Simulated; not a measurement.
**Quadrupolar parameters in ZrO2**

The cell is a computed structure from the Materials Project (it need not be an observed phase), atoms as given.

Space group Pnma (No. 62); a = 7.6661, b = 3.4478, c = 5.4258 Å.

```
site  Wyckoff  site symmetry       x       y       z
  Zr       4c            .m.  0.8304  0.2500  0.1440
  O5       4c            .m.  0.1100  0.2500  0.1084
  O6       4c            .m.  0.3566  0.7500  0.1309
```

One atom of each set is listed.

Level of theory: DFT, r2SCAN, plane waves and PAW, scalar-relativistic, 500 eV cutoff, Γ-centred 3×6×4 k-points, Fermi–Dirac smearing 0.02 eV.

Conventions: |V_zz| ≥ |V_yy| ≥ |V_xx|, η = (V_xx − V_yy)/V_zz, C_Q = eQV_zz/h. ν_Q = 3|C_Q|/[2I(2I − 1)].

91Zr: I = 5/2, Q = -176.0 mb; ¹⁷O: I = 5/2, Q = -25.58 mb. Nuclear quadrupole moments: year-2017 set (Pyykkö).

**Question.** Give the quadrupolar parameters of the distinct sites.

**Answer.** 

```tsv
site	atoms	first shell	C_Q (MHz)	η	ν_Q (MHz)
Zr	4	7 O at 2.07–2.25 Å	6.20	0.10	0.930
O5	4	4 Zr at 2.15–2.25 Å	-0.820	0.67	0.123
O6	4	3 Zr at 2.07–2.12 Å	0.935	0.20	0.140
```

Without spin–orbit coupling (the program notes it for Zr) the gradients can shift by some per cent, and by up to a factor of two, as the program warns.

Cost: the run behind this (12 atoms in its input) took 32 s of wall time on one thread of Intel Xeon Platinum 8488C (Sapphire Rapids), with a peak memory of 0.78 GiB. Launch command: `dft run input.yaml --threads 1 --pin off --max-ram 2560MiB --backend cpu --events-out ev --progress --plain --runs-dir out`. The host was shared, and the program was a development build.
